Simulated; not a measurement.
**One structure, 3 elements: YS, YSe, YTe**

Plane-wave DFT with scalar-relativistic PAW potentials, cutoff 420 eV, Γ-centred meshes chosen by cell and gap, Gaussian smearing with energies taken to zero width. Every cell was relaxed (cell and atoms) in a run of its own, within the symmetry of its start. Functional: PBE.

All members share space group Fm-3m and the same sites; only the element on one set of sites changes (S, Se, Te). Members needn't be the stable form of their composition. Energies over the elements, where given, are against the elements' standard states in the same functional (H₂, N₂, O₂ and halogens uncorrected, Hg as a solid). The first member:

Space group Fm-3m (No. 225). a = 5.529 Å, b = 5.529 Å, c = 5.529 Å, α = 90.00°, β = 90.00°, γ = 90.00°
```tsv
atom	site	symmetry	x	y	z
Y	4a	m-3m	0.0000	0.0000	0.0000
S	4b	m-3m	0.0000	0.5000	0.0000
```

| compound | V (Å³/atom) | a (Å) | energy over elements (eV/atom) |
| --- | --- | --- | --- |
| YS | 21.13 | 5.529 | -2.031 |
| YTe | 29.33 | 6.168 | -1.322 |

**Question.** Predict the member with Se.

**Answer.** V (Å³/atom) 24.01, a (Å) 5.770, energy over elements (eV/atom) -1.781. Interpolating linearly in period between S and Te would give 25.23 Å³/atom (5.1 % too large), with -1.677 eV/atom over the elements. Over the whole series the volume grows at each step down the group; all are metallic on the mesh; binding against the elements weakens. Less electronegative, larger anions gain less from charge transfer and lattice energy, in line with the weaker binding.

Spin-orbit coupling is left out, which matters for the bands of heavy elements. Spin polarisation was left out, and a magnetic state may lie lower.

Run times: 7 timed runs behind this (inputs of 2 to 32 atoms) took 7.2 to 81 s of wall time each (median 9.8 s), on 1 to 10 threads of various Arm Neoverse and Intel Xeon processors (where recorded). Launch command of the longest: `dft run input.yaml --threads 1 --pin off --max-ram 2560MiB --backend cpu --events-out ev --progress --plain --runs-dir out`. Some hosts were shared, so the times are rough. The program was a development build.
